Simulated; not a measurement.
**SrZrS3: Electric field gradients**

The cell is a computed structure from the Materials Project (it need not be an observed phase), taken as it stands.

```cif
data_structure
_symmetry_space_group_name_H-M 'P 1'
_symmetry_Int_Tables_number 1
_cell_length_a 7.1588
_cell_length_b 9.8048
_cell_length_c 6.7619
_cell_angle_alpha 90.000
_cell_angle_beta 90.000
_cell_angle_gamma 90.000
_cell_volume 474.62
loop_
_atom_site_label
_atom_site_type_symbol
_atom_site_fract_x
_atom_site_fract_y
_atom_site_fract_z
_atom_site_occupancy
Sr1 Sr 0.07998 0.25000 0.47501 1
Sr2 Sr 0.42002 0.75000 0.97501 1
Sr3 Sr 0.57998 0.25000 0.02499 1
Sr4 Sr 0.92002 0.75000 0.52499 1
Zr5 Zr 0.00000 0.00000 0.00000 1
Zr6 Zr 0.50000 0.00000 0.50000 1
Zr7 Zr 0.50000 0.50000 0.50000 1
Zr8 Zr 0.00000 0.50000 0.00000 1
S9 S 0.51980 0.75000 0.40193 1
S10 S 0.98020 0.25000 0.90193 1
S11 S 0.01980 0.75000 0.09807 1
S12 S 0.48020 0.25000 0.59807 1
S13 S 0.30308 0.05030 0.19227 1
S14 S 0.19692 0.94970 0.69227 1
S15 S 0.80308 0.44970 0.30773 1
S16 S 0.69692 0.55030 0.80773 1
S17 S 0.30308 0.44970 0.19227 1
S18 S 0.19692 0.55030 0.69227 1
S19 S 0.80308 0.05030 0.30773 1
S20 S 0.69692 0.94970 0.80773 1
```

Sites (sets of like atoms) are named by element and the number of their first atom in this list.

All values are calculated (DFT, r2SCAN, plane waves and PAW, scalar-relativistic, 500 eV cutoff, Γ-centred 4×3×4 k-points, Fermi–Dirac smearing 0.02 eV), not measured.

V_zz is the principal component of the electric field gradient with the largest magnitude, η = (V_xx − V_yy)/V_zz and C_Q = eQV_zz/h.

87Sr: I = 9/2, Q = 305.0 mb; ⁹¹Zr: I = 5/2, Q = -176.0 mb; ³³S: I = 3/2, Q = -69.40 mb. Q values from Pyykkö, Mol. Phys. 116, 1328 (2018).

```tsv
site	atoms (order as listed)	first shell	V_xx, V_yy, V_zz (10²¹ V/m²)	η	C_Q (MHz)
Sr	1, 2, 3, 4	8 S at 2.97–3.40 Å	1.39, 1.64, -3.04	0.08	-22.4
Zr	5, 6, 7, 8	6 S at 2.54–2.58 Å	-0.56, -1.39, 1.95	0.43	-8.31
S9	9, 10, 11, 12	2 Zr at 2.54 Å, 2 Sr at 2.97–2.98 Å	-0.61, -1.31, 1.91	0.37	-3.21
S13	13, 14, 15, 16, 17, 18, …	2 Zr at 2.56–2.58 Å, angle 147°; also 2 Sr at 3.01–3.17 Å	0.36, 2.12, -2.49	0.71	4.17
```

At S13 V_zz points along the bisector of its two bonds (within 10°).

Without spin–orbit coupling (the program notes it for Sr and Zr) the gradients can shift by some per cent, and by up to a factor of two, as the program warns.

The run took 2.7 min of wall time (2.7 min of CPU time) and 1.8 GiB at its peak, on 1 thread of Arm Neoverse V2 (aarch64; 8 cores open to the job, memory cap 2.5 GiB, no GPU), a shared host with a load of 0.3 a core.
